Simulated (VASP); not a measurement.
# AgI in VASP: one cell, several levels of theory, part 2 of 2

VASP 6.6.1, plane waves, PAW. The steps go on from the part before.

### 3 r2SCAN at this geometry

Input file INCAR:

```
ENCUT = 520.000000
SIGMA = 0.010000
EDIFF = 1.00e-07
ALGO = Normal
METAGGA = R2SCAN
PREC = Accurate
IBRION = -1
ISIF = 2
ISMEAR = 0
NBANDS = 16
NELM = 120
NSW = 0
LASPH = .TRUE.
LCHARG = .FALSE.
LWAVE = .FALSE.
LREAL = .FALSE.
```

Input file KPOINTS:

```
KPOINTS created by Atomic Simulation Environment
0
Gamma
8 8 8
0 0 0
```

Input file KPOINTS_OPT:

```
special points
7
Reciprocal
0.0000000000 0.0000000000 0.0000000000 1
0.5000000000 0.0000000000 0.5000000000 1
0.6250000000 0.2500000000 0.6250000000 1
0.3750000000 0.3750000000 0.7500000000 1
0.5000000000 0.5000000000 0.5000000000 1
0.5000000000 0.2500000000 0.7500000000 1
0.0000000000 0.0000000000 0.5000000000 1
```

Input file POSCAR:

```
Ag I
 1.0000000000000000
     0.0000000000000000    3.2346722512000001    3.2346722512000001
     3.2346722512000001    0.0000000000000000    3.2346722512000001
     3.2346722512000001    3.2346722512000001    0.0000000000000000
 Ag  I
   1   1
Cartesian
  0.0000000000000000  0.0000000000000000  0.0000000000000000
  3.2346722511999997  3.2346722511999997  3.2346722511999997
```

Started as:

```console
> mpirun -np 1 vasp_std
```

Printed to the terminal (iteration lines stand in OSZICAR):

```text
POSCAR found type information on POSCAR AgI
 POSCAR found :  2 types and       2 ions
 -----------------------------------------------------------------------------
|                                                                             |
|                                                                             |
|     You enforced a specific xc type in the INCAR file but a different       |
|     I HOPE YOU KNOW WHAT YOU ARE DOING!                                     |
|                                                                             |
 -----------------------------------------------------------------------------

 LDA part: xc-table for (None), standard interpolation
 POSCAR, INCAR and KPOINTS ok, starting setup
 FFT: planning ... GRIDC
 FFT: planning ... GRID_SOFT
 FFT: planning ... GRID
 WAVECAR not read
 entering main loop
 Start KPOINTS_OPT (optional k-point list driver)
k-point batch [1-7\7]
```

OSZICAR:

```text
N       E                     dE             d eps       ncg     rms          rms(c)
DAV:   1     0.427323833855E+02    0.42732E+02   -0.77662E+03   928   0.969E+02
DAV:   2    -0.476815666348E+02   -0.90414E+02   -0.83266E+02  1128   0.194E+02
DAV:   3    -0.507641792483E+02   -0.30826E+01   -0.30755E+01  1136   0.374E+01
DAV:   4    -0.508004197368E+02   -0.36240E-01   -0.36239E-01  1376   0.392E+00
DAV:   5    -0.508006015907E+02   -0.18185E-03   -0.18185E-03  1168   0.233E-01    0.348E+00
DAV:   6    -0.463449253774E+02    0.44557E+01   -0.37813E+00   952   0.206E+01    0.486E+00
DAV:   7    -0.462932785781E+02    0.51647E-01   -0.11930E-01  1080   0.356E+00    0.327E+00
DAV:   8    -0.462840454563E+02    0.92331E-02   -0.10350E-01  1016   0.371E+00    0.767E-01
DAV:   9    -0.462875617120E+02   -0.35163E-02   -0.13212E-02  1080   0.967E-01    0.460E-01
DAV:  10    -0.462864290299E+02    0.11327E-02   -0.27775E-03  1064   0.643E-01    0.155E-01
DAV:  11    -0.462864198686E+02    0.91613E-05   -0.11450E-03  1096   0.346E-01    0.480E-02
DAV:  12    -0.462864150034E+02    0.48651E-05   -0.47416E-05  1144   0.753E-02    0.379E-02
DAV:  13    -0.462864093164E+02    0.56870E-05   -0.16132E-05  1152   0.584E-02    0.170E-02
DAV:  14    -0.462864088008E+02    0.51561E-06   -0.55327E-06  1128   0.257E-02    0.163E-02
DAV:  15    -0.462864089378E+02   -0.13701E-06   -0.42300E-07   984   0.477E-03    0.167E-02
DAV:  16    -0.462864091512E+02   -0.21341E-06   -0.10166E-06  1104   0.112E-02    0.465E-03
DAV:  17    -0.462864093302E+02   -0.17896E-06   -0.37958E-08   760   0.266E-03    0.254E-03
DAV:  18    -0.462864094137E+02   -0.83546E-07   -0.22119E-08   536   0.111E-03
   1 F= -.46286409E+02 E0= -.46286409E+02  d E =-.196272E-51
       N       E                     dE             ncg
DAV:   1     0.126950104867E+04   -0.30072E+04      224
DAV:   2     0.615587607807E+03   -0.65391E+03      264
DAV:   3     0.593691660519E+03   -0.21896E+02      296
DAV:   4     0.593423180931E+03   -0.26848E+00      312
DAV:   5     0.593419887542E+03   -0.32934E-02      304
DAV:   6     0.593419774983E+03   -0.11256E-03      328
DAV:   7     0.593419770616E+03   -0.43669E-05      280
DAV:   8     0.593419770435E+03   -0.18092E-06      272
DAV:   9     0.593419770428E+03   -0.67857E-08      240
```

Parts of OUTCAR:

```text
k-points           NKPTS =     29   k-points in BZ     NKDIM =     29   number of bands    NBANDS=     16

   NELECT =      18.0000    total number of electrons

   dimension x,y,z NGX =    36 NGY =   36 NGZ =   36
   dimension x,y,z NGXF=    72 NGYF=   72 NGZF=   72

  energy-cutoff  :      520.00
  volume of cell :       67.69
      direct lattice vectors                 reciprocal lattice vectors
     0.000000000  3.234672251  3.234672251    -0.154575166  0.154575166  0.154575166
     3.234672251  0.000000000  3.234672251     0.154575166 -0.154575166  0.154575166
     3.234672251  3.234672251  0.000000000     0.154575166  0.154575166 -0.154575166

 k-points in reciprocal lattice and weights: KPOINTS created by Atomic Simulation Env
   0.00000000  0.00000000  0.00000000       0.002
   0.12500000  0.00000000  0.00000000       0.016
   0.25000000  0.00000000  0.00000000       0.016
   0.37500000  0.00000000  0.00000000       0.016
   0.50000000  0.00000000  0.00000000       0.008
   0.12500000  0.12500000  0.00000000       0.012
   0.25000000  0.12500000  0.00000000       0.047
   0.37500000  0.12500000  0.00000000       0.047
[... 21 more k-points ...]

 E-fermi :   2.6715

 k-point     1 :       0.0000    0.0000    0.0000
  band No.  band energies     occupation
      1      -9.7695      2.00000
      2      -0.0397      2.00000
      3      -0.0397      2.00000
      4      -0.0101      2.00000
      5      -0.0101      2.00000
      6      -0.0101      2.00000
      7       1.6161      2.00000
      8       1.6161      2.00000
      9       1.6161      2.00000
     10       4.0589      0.00000
     11      11.2603      0.00000
     12      11.2603      0.00000
     13      11.2603      0.00000
     14      12.4460      0.00000
     15      12.4460      0.00000
     16      12.4460      0.00000

 k-point     2 :       0.1250    0.0000    0.0000
  band No.  band energies     occupation
      1      -9.7195      2.00000
      2      -0.1742      2.00000
      3      -0.1742      2.00000
      4      -0.0770      2.00000
      5       0.0064      2.00000
      6       0.0064      2.00000
      7       1.0755      2.00000
      8       1.7873      2.00000
      9       1.7873      2.00000
     10       4.7589      0.00000
     11      10.2699      0.00000
     12      10.9418      0.00000
     13      10.9418      0.00000
     14      11.9342      0.00000
     15      11.9342      0.00000
     16      12.2086      0.00000

 k-point     3 :       0.2500    0.0000    0.0000
  band No.  band energies     occupation
      1      -9.5932      2.00000
      2      -0.4727      2.00000
      3      -0.4340      2.00000
      4      -0.4340      2.00000
      5       0.0523      2.00000
      6       0.0523      2.00000
      7       0.5295      2.00000
      8       2.1371      2.00000
      9       2.1371      2.00000
     10       5.8963      0.00000
     11       9.1284      0.00000
     12       9.8785      0.00000
     13       9.8785      0.00000
     14      12.0537      0.00000
     15      12.4749      0.00000
     16      12.4749      0.00000

 k-point     4 :       0.3750    0.0000    0.0000
  band No.  band energies     occupation
      1      -9.4582      2.00000
      2      -1.0546      2.00000
      3      -0.6397      2.00000
      4      -0.6397      2.00000
      5       0.0992      2.00000
      6       0.0992      2.00000
      7       0.4286      2.00000
      8       2.4447      2.00000
      9       2.4447      2.00000
     10       6.6416      0.00000
     11       8.4574      0.00000
     12       9.0782      0.00000
     13       9.0782      0.00000
     14      12.6044      0.00000
     15      13.5154      0.00000
     16      13.5154      0.00000

 k-point     5 :       0.5000    0.0000    0.0000
  band No.  band energies     occupation
      1      -9.3994      2.00000
      2      -1.2950      2.00000
      3      -0.7150      2.00000
      4      -0.7150      2.00000
      5       0.1190      2.00000
      6       0.1190      2.00000
      7       0.4240      2.00000
      8       2.5667      2.00000
      9       2.5667      2.00000
     10       6.8158      0.00000
     11       8.2966      0.00000
     12       8.7885      0.00000
     13       8.7885      0.00000
     14      13.3873      0.00000
     15      14.3422      0.00000
     16      14.3422      0.00000

 k-point     6 :       0.1250    0.1250    0.0000
  band No.  band energies     occupation
      1      -9.7041      2.00000
      2      -0.3634      2.00000
      3      -0.0292      2.00000
      4      -0.0262      2.00000
      5      -0.0254      2.00000
      6      -0.0254      2.00000
      7       1.3989      2.00000
      8       1.5507      2.00000
      9       1.5507      2.00000
     10       4.9959      0.00000
     11      10.1287      0.00000
     12      10.4363      0.00000
     13      11.0194      0.00000
     14      11.0194      0.00000
     15      13.3529      0.00000
     16      13.3529      0.00000

 k-point     7 :       0.2500    0.1250    0.0000
  band No.  band energies     occupation
      1      -9.6063      2.00000
      2      -0.6409      2.00000
      3      -0.2170      2.00000
      4      -0.1682      2.00000
      5       0.0107      2.00000
      6       0.0521      2.00000
      7       0.7727      2.00000
      8       1.6561      2.00000
      9       1.9438      2.00000
     10       5.8524      0.00000
     11       8.9492      0.00000
     12       9.8194      0.00000
     13      10.6271      0.00000
     14      11.3770      0.00000
     15      13.2783      0.00000
     16      13.3189      0.00000

 k-point     8 :       0.3750    0.1250    0.0000
  band No.  band energies     occupation
      1      -9.4770      2.00000
      2      -0.9159      2.00000
      3      -0.5176      2.00000
      4      -0.4743      2.00000
      5       0.0594      2.00000
      6       0.1060      2.00000
      7       0.4665      2.00000
      8       1.9756      2.00000
      9       2.2129      2.00000
     10       6.5168      0.00000
     11       8.0984      0.00000
     12       9.6714      0.00000
     13       9.8473      0.00000
     14      11.8982      0.00000
     15      13.6459      0.00000
     16      14.0514      0.00000

[... the tables of k-points 9 to 29 left out ...]

  Total       -1.7662408     -1.7662408     -1.7662408      0.0000000      0.0000000      0.0000000
  in kB      -41.8060986    -41.8060986    -41.8060986      0.0000000      0.0000000      0.0000000
  external PRESSURE =     -41.8060986 kB  Pullay stress =       0.0000000 kB

 POSITION                                       TOTAL-FORCE (eV/Angst)
 -----------------------------------------------------------------------------------
      0.00000      0.00000      0.00000         0.000000      0.000000      0.000000
      3.23467      3.23467      3.23467        -0.000000     -0.000000     -0.000000
 -----------------------------------------------------------------------------------
    total drift:                                0.000000      0.000000      0.000000

  FREE ENERGIE OF THE ION-ELECTRON SYSTEM (eV)
  ---------------------------------------------------
  free  energy   TOTEN  =       -46.2864094137 eV

  energy  without entropy=      -46.2864094137  energy(sigma->0) =      -46.28640941
```

Hardware: 1 MPI rank of Intel Xeon Platinum 8488C, shared host.

The levels at the points of KPOINTS_OPT are read from vasprun.xml.

Near the gap, in eV above the top of the last filled band v; c is the band after it:

```tsv
point	v−1	v	c	c+1
Γ	-0.95	-0.95	1.49	8.69
X	-1.76	-1.76	1.55	6.28
U	-1.88	-0.93	2.72	6.54
K	-1.88	-0.93	2.72	6.54
L	0.00	0.00	4.25	5.73
W	-2.02	-1.37	3.34	6.65
```

The r2SCAN gap is 1.49 eV and indirect (L to Γ), with 2.44 eV as the least direct one. The pressure is -4.18 GPa; the forces vanish within 0.01 eV/Å.

### 4 What came out

What follows sums up all 2 parts.

| level | gap (eV) | pressure (GPa) | unnamed code: gap (eV) | unnamed code: pressure (GPa) |
| --- | --- | --- | --- | --- |
| PBE | 0.92 | -3.45 | 0.92 | -3.42 |
| r2SCAN | 1.49 | -4.18 | 1.53 | -4.12 |

In words: The gap spans 0.92 eV (PBE) to 1.49 eV (r2SCAN). Spin-orbit coupling is left out, though the cell holds I (Z = 53); in an element this heavy it can shift bands and gaps by tenths of an eV. At this one volume the pressure spans -4.2 GPa (r2SCAN) to -3.4 GPa (PBE): PBE wants the largest cell and r2SCAN the smallest. The two programs agree on the gap within 0.05 eV, far less than the spread between functionals. The two codes have different PAW datasets and cutoffs. VASP's cell holds 18 valence electrons and the unnamed code's 36.

Wall-clock times with 2 atoms in the input: PBE single point, 35 s; r2SCAN single point, 2.1 min. They ran on one MPI rank of Intel Xeon Platinum 8488C. The times give a sense of scale, and aren't a controlled comparison. The machines were shared, so the times are rough.
